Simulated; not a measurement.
# Two runs on Ti$_{2}$Cd

The cell is COD entry 1525205, as deposited and not checked against the literature; nothing was relaxed.

First run: DFT, PBE, all-electron LAPW, scalar-relativistic.

Command: `dft run input.yaml --threads 1 --pin off --max-ram 4096MiB --backend cpu --events-out ev --progress --plain --runs-dir out` The run took 2.2 min on 1 thread of Arm Neoverse V2, on a shared host, peak memory 1.4 GiB.

```yaml
crystal:
  lattice:
    - [-1.4325, 1.4325, 6.71]
    - [1.4325, -1.4325, 6.71]
    - [1.4325, 1.4325, -6.71]
  atoms:
    - { symbol: Ti, position: [0.324, 0.324, 0.0] }
    - { symbol: Ti, position: [0.676, 0.676, 0.0] }
    - { symbol: Cd, position: [0.0, 0.0, 0.0] }
kpoints:
  mp_grid: { grid: [16, 16, 16] }
  band_path:
    path:
      - [0.0, 0.0, 0.0]
      - [0.0, 0.0, 0.5]
      - [0.25, 0.25, 0.25]
      - [0.0, 0.5, 0.0]
      - [0.0, 0.0, 0.0]
      - [0.5, 0.5, -0.5]
      - [0.2613942103, 0.7386057897, -0.2613942103]
      - [-0.2613942103, 0.2613942103, 0.2613942103]
      - [0.0, 0.0, 0.0]
    npoints: 14
scf:
  occupations: { method: fermi_dirac, width: 0.08 }
hamiltonian:
  xc: pbe
  pseudopotentials: { kind: all_electron, lapw: { basis_error: 0.001 } }
output:
  forces: true
  stress: true
  eigenvalues: true
  populations: true
  dos: { projected: true, de: 0.2, e_range: [-14, 8] }
```

Result: converged; pressure 0.28 GPa; largest force 0.165 eV/Å; no gap on the k mesh; 11 SCF iterations.

The input is then changed:

```diff
@@ -25,6 +25,7 @@
   occupations: { method: fermi_dirac, width: 0.08 }
 hamiltonian:
-  xc: pbe
+  xc: rpbe
   pseudopotentials: { kind: all_electron, lapw: { basis_error: 0.001 } }
+  hubbard: { sites: [{ species: Ti, l: d, u_eff: 2.0 }], double_counting: fll }
 output:
   forces: true
@@ -32,4 +33,3 @@
   eigenvalues: true
   populations: true
-  dos: { projected: true, de: 0.2, e_range: [-14, 8] }
```

Problem. Predict the outcome of the changed run.

Solution. It converged; pressure 5.11 GPa; largest force 0.060 eV/Å; no gap on the k mesh; 11 SCF iterations.
